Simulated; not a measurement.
FeCo as a strained film

The calculation used DFT PBE, scalar-relativistic, plane waves, PAW. (420 eV cutoff, 14×14×14 k-mesh, Gaussian smearing of 0.10 eV, collinear spin)

Reference structure (relaxed):

```
CELL_PARAMETERS angstrom
2.84491 0.00000 0.00000
0.00000 2.84491 0.00000
0.00000 0.00000 2.84491
ATOMIC_POSITIONS crystal
Fe 0.00000 0.00000 0.00000
Co 0.50000 0.50000 0.50000
```

The a-b plane is strained alike in both directions, as on a substrate, while c and the atoms relax within the symmetry that the strain leaves. Stress is positive in compression; energies are free energies at the smearing used, per atom. In a metal the modulus and the response of c depend on the k mesh and the smearing, and in simple metals such as Al they can be off by tens of per cent.

```
strain (%) c (Å)  σ in plane (GPa)  ΔE (meV/atom)
      -2.0  2.9182              4.87           7.20
      -1.0  2.8798              2.54           1.85
      +0.0  2.8449              0.01           0.00
      +1.0  2.8146             -2.60           1.87
      +2.0  2.7869             -5.13           7.43
      +3.0  2.7604             -7.56          16.56
```

Q: Get the biaxial modulus twice, from the stresses and from the energies of the innermost pair.

A: From stress: M = −Δσ/Δε = (2.54 − (-2.60)) / 0.020 = 257 GPa. Two in-plane directions each store σε/2, so the energy density is Mε²: M = (mean ΔE)/(V ε²) = 1.86 meV / (11.513 Å³ × 0.010²) × 0.16022 GPa Å³/meV = 259 GPa. The two agree.

Q: How well does Mε², with M from the stresses, predict the outermost points?

A: 7.4 meV predicted against 7.2 computed at -2.0 %; 16.6 meV predicted against 16.6 computed at +3.0 %. The departures hold terms beyond second order and the noise of the energies.

Q: How does c respond, and up to what thickness can a film with 1 % or 2 % misfit stay coherent on a thick substrate?

A: c answers with ε_c = −1.14 ε. In an isotropic solid that ratio is 2ν/(1 − ν), so ν = r/(2 + r) = 0.36. A film of thickness h stores Mε²h per area, 25.7 mJ/m² per nm at 1 %. The Matthews–Blakeslee balance for pure edge misfit dislocations, h = b/(8πf(1 + ν)) × (ln(h/b) + 1), with b taken as the in-plane vector a = 2.84 Å, solved by iteration, gives 2.7 nm at f = 1 % and 0.9 nm at 2 %. This is an isotropic estimate in which the moduli cancel; the real Burgers vector, glide system, anisotropy and slow kinetics can shift it by a factor of a few, mostly upward.

The film resists in-plane strain almost linearly, but the small departures have a pattern. The c axis lengthens more under compression than it shortens under equal tension, and 2 % compression costs slightly less than 2 % tension, 7.20 against 7.43 meV/atom, with a correspondingly smaller stress. Ordinary anharmonic repulsion would favour the opposite order. The likely reason is the Bain path: in-plane compression raises c/a and carries the bcc-derived lattice towards an fcc-like arrangement, along which the restoring force weakens, whereas tension leads away from it.

The relaxation of c offsets part of the change in the Fe–Co nearest-neighbour distance along the body diagonals. It doesn't fully preserve either that distance or the volume, so the strain energy contains both tetragonal shear and dilation. The smooth response supports a continuous elastic distortion of the ordered cell over the strains computed. It doesn't establish a perpendicular easy axis, since the magnetocrystalline anisotropy that tetragonality can induce in FeCo arises from spin-orbit coupling.

Wall times with 2 atoms in the input, where recorded: PBE single point, 21 s; PBE cell relaxation (5 runs), 1.8 to 3 min each. They ran on one thread (processor not recorded). This isn't a like-for-like benchmark. The program was a development build.
